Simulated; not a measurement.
**MnSe (P63/mmc) on spinors, without spin–orbit coupling**

The geometry is a structure from the Materials Project, held fixed and not relaxed.

Functional, mesh and filling: PBE, 10×10×6 k mesh, Fermi–Dirac smearing of 0.05 eV. PAW means the program on its default frozen-core files. Site moments are integrated in spheres about the atoms.

Input of the first run:

```yaml
crystal:
  lattice:
    - [3.8593697997, 0.0, 0.0]
    - [-1.9296848998, 3.3423122891, 0.0]
    - [0.0, 0.0, 5.972411]
  atoms:
    - { symbol: Mn, position: [0.0, 0.0, 0.0], spin: 4.0, spin_axis: [0.0, 0.0, 1.0] }
    - { symbol: Mn, position: [0.0, 0.0, 0.5], spin: 4.0, spin_axis: [0.0, 0.0, 1.0] }
    - { symbol: Se, position: [0.6666666667, 0.3333333333, 0.25] }
    - { symbol: Se, position: [0.3333333333, 0.6666666667, 0.75] }
magnetization:
  noncollinear: true
kpoints:
  mp_grid: { grid: [10, 10, 6] }
scf:
  occupations: { method: fermi_dirac, width: 0.05 }
  lower_state_search: "off"
hamiltonian:
  xc: pbe
  pseudopotentials: { kind: paw }
output:
  eigenvalues: false
```

Command: `dft run input.yaml --threads 2 --pin off --max-ram 6144MiB --backend cpu --events-out ev --progress --plain --runs-dir out`

The input for «Mn2 tilted by 90° from z and held» by PAW differs from it in these lines, output keys apart:

```diff
-    - { symbol: Mn, position: [0.0, 0.0, 0.5], spin: 4.0, spin_axis: [0.0, 0.0, 1.0] }
+    - { symbol: Mn, position: [0.0, 0.0, 0.5], spin: 4.0, spin_axis: [1.0, 0.0, 0.0] }
+  spin_locking: { lock_directions: true }
+  max_iter: 150
```

The runs use spinors without spin–orbit coupling. In the held states a penalty keeps the direction of every atom that starts with a moment, the untilted ones along z, with sizes free, and the energy is taken at the target. Energies count from the run that starts parallel.

```csv
state,ΔF PAW (meV/atom),"largest moment, PAW (μB)","size of M, PAW (μB/cell)",directions kept
parallel moments on spinors,0.0,3.97,8.65,yes
Mn2 tilted by 45° from z and held,-2.7,4.00,8.09,yes
Mn2 tilted by 90° from z and held,-37.7,4.09,6.47,yes
Mn2 tilted by 135° from z and held,-88.5,4.06,3.48,yes
start Mn1↑ Mn2↓ on spinors,-107.5,4.04,0.00,yes
```

Q: Fit ΔF(θ) = A(1 − cos θ) + B sin²θ to the PAW points, the reversed state at 180° included. How well does a Heisenberg model do?

A: A = -55.0 and B = +17.8 meV/atom, with a worst miss of 4.5 meV/atom. B isn't small beside A, so the turn needs more than bilinear exchange between fixed moments (biquadratic terms or changing moment sizes).

For the state «Mn2 tilted by 45° from z and held», by PAW: Site moments (μB): Mn1 (-0.01, 0.00, 4.00); Mn2 (2.83, 0.00, 2.82); Se3 (0.03, 0.00, 0.07); Se4 (0.03, 0.00, 0.07). Cell moment 8.09 μB.

The runs typed with the search for lower states off end where their start leads. None of this fixes the real material's magnetic order: only patterns that fit the cell were computed, at zero temperature, with a functional that can overstate moments.

Time and hardware: 5 timed runs behind this (inputs of 4 atoms) needed 45 to 82 s of wall time each (median 50 s), on 2 threads of Arm Neoverse V2. The hosts were shared, so the times are rough. The program was a development build.
